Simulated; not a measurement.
**From three elastic constants to directional properties of AlPt$_{3}$**

Level of theory: DFT PBEsol, scalar-relativistic, plane waves, PAW. Cutoff 420 eV, 12×12×12 k-points (Γ-centred), Fermi-Dirac smearing of 0.15 eV. No spin polarisation.

The cell, relaxed at this level:
```
Al Pt
1.0
     3.87585    0.00000    0.00000
     0.00000    3.87585    0.00000
     0.00000    0.00000    3.87585
Al Pt
1 3
Cartesian
  0.0000 0.0000 0.0000
  0.0000 1.9379 1.9379
  1.9379 1.9379 0.0000
  1.9379 0.0000 1.9379
```

In a metal, frequencies and elastic constants depend on the k mesh and the smearing, soft modes and shear constants most. Spin–orbit coupling is left out, which can shift energies with elements as heavy as these.

With ions relaxed, on the cubic axes: C11 = 357.9, C12 = 197.6, C44 = 129.6 GPa. The density is 17.461 g/cm³.

**Question.** Is the crystal stable against strain, and how anisotropic is it?

**Answer.** Born's conditions hold: C11 + 2C12 = 753.0, C11 − C12 = 160.3 and C44 = 129.6 GPa are all positive. B = (C11 + 2C12)/3 = 251.0 GPa. The two shear moduli are C44 and C′ = (C11 − C12)/2 = 80.1 GPa, so Zener's ratio is A = C44/C′ = 1.62: the tetragonal shear C′ is the soft one, as in many fcc and bcc metals and zincblende crystals. The Cauchy pressure C12 − C44 is 68.0 GPa; it would vanish for pair forces between atoms on inversion centres at zero pressure, and a positive value is usual with metallic or many-body binding, and where atoms off inversion centres relax under shear, which lowers C44.

**Question.** Give the sound speeds along the three symmetry directions.

**Answer.** The Christoffel equation gives ρv² for each branch:
```tsv
direction	branch	ρv²	GPa	v (m/s)
[100]	L	C11	357.9	4527
[100]	T (×2)	C44	129.6	2724
[110]	L	(C11 + C12 + 2C44)/2	407.3	4830
[110]	T, u ∥ [001]	C44	129.6	2724
[110]	T, u ∥ [1-10]	(C11 − C12)/2	80.1	2142
[111]	L	(C11 + 2C12 + 4C44)/3	423.8	4927
[111]	T (×2)	(C11 − C12 + C44)/3	96.6	2352
```

**Question.** How does Young's modulus depend on direction?

**Answer.** Inverting gives S11 = 4.602, S12 = -1.637, S44 = 7.717 TPa⁻¹. Along a unit vector (l, m, n), 1/E = S11 − 2(S11 − S12 − S44/2)(l²m² + m²n² + n²l²), where the last bracket is 0, 1/4 and 1/3 for [100], [110] and [111]: E = 217, 293 and 332 GPa. With A > 1 the body diagonal is stiffest. For a film on (001), the biaxial modulus is C11 + C12 − 2C12²/C11 = 337 GPa and the normal strain is −2C12/C11 = -1.10 times the in-plane one.

Wall times: PBEsol elastic-constant run (4 atoms), 4 min; PBEsol phonon run, 5.9 min. They ran on one thread (processor not recorded). Each time covers all that its run computed. The program was a development build.
